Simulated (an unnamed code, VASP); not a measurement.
# MgSe in VASP and in the unnamed code

```xyz
2
Lattice="0.0000 2.7764 2.7764 2.7764 0.0000 2.7764 2.7764 2.7764 0.0000" Properties=species:S:1:pos:R:3 pbc="T T T"
Mg    0.0000    0.0000    0.0000
Se    1.3882    1.3882    1.3882
```

Alike in both runs: functional LDA; k mesh 8 × 8 × 8; no spin polarisation.

The unnamed code relaxed the structure, and its values are those at the end. VASP's run is a single point on that final structure, the one shown.

```csv
,VASP,unnamed code
version,VASP 6.6.1,unnamed code
potentials or method,"VASP PAW LDA potentials, release 64 (Mg, Se)","scalar-relativistic, plane waves, PAW"
plane-wave cutoff (eV),520,420
occupations,"gaussian, width 0.01 eV",fixed
valence electrons in the cell,8,26
```

```csv
,VASP,unnamed code,unnamed code less VASP
gap on the k mesh at the Fermi level (eV),3.00,3.02,+0.015
least direct gap on the mesh (eV),3.37,3.34,-0.026
pressure (GPa),11.9,12.0,+0.04
```

The two sets of potentials don't hold the same shells in valence.

A k mesh can miss the band edges.

Time and hardware:

|  | VASP | unnamed code |
| --- | --- | --- |
| wall time | not given | 21 s |
| run on | 1 core | 1 thread |
| processor | Intel Xeon Platinum 8559C (Emerald Rapids) | not recorded |
| launch command | `mpirun -np 1 vasp_std > vasp.out` | `dft run input.yaml --threads 1 --pin off --max-ram 1228MiB --backend cpu --events-out ev --progress --plain --runs-dir out` |

Each time is that of a single run on a shared host, so it is rough. The unnamed code's time covers its whole relaxation, of 5 steps. The unnamed code was a development build.
